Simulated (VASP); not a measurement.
Runs of VASP 6.6.1 on YN. It takes space group F-43m (No. 216, cubic). The conventional cell has a = 5.113 Å, b = 5.113 Å, c = 5.113 Å, α = 90.00°, β = 90.00°, γ = 90.00°. Y (site symmetry -43m) has 4 N at 2.21 Å as nearest neighbours. N (site symmetry -43m) has 4 Y at 2.21 Å as nearest neighbours. The cell comes from a database or a generator and needn't be the stable form of this composition.

```csv
cell,gap on the mesh (eV),pressure (GPa)
"F-43m, 16.71 Å³/atom",2.29,(a)
"F-43m, 19.96 Å³/atom",1.84,(c)
"F-43m, 19.5 Å³/atom",1.90,(b)
"F-43m, 18.57 Å³/atom",2.03,-1.2
```

Alike in all rows: task single point; level PBE; potentials or basis VASP PAW PBE potentials, release 64 (Y_sv, N); no spin polarisation; k mesh 6 × 6 × 6; cutoff (eV) 520; smearing gaussian 0.01 eV.

Problem. Fill in the values left out.

Solution. (a) 12.7; (b) -6.0; (c) -8.0.

A k mesh can miss the band edges, and the runs leave out spin-orbit coupling on Y.

Time and hardware: 4 timed runs behind this (PBE single point; inputs of 2 atoms) needed 14 to 17 s of wall time each, on one MPI rank of Intel Xeon 6975P-C (Granite Rapids). Launch command: `mpirun -np 1 vasp_std > vasp.out`. The hosts were shared with other jobs, which can slow a run.
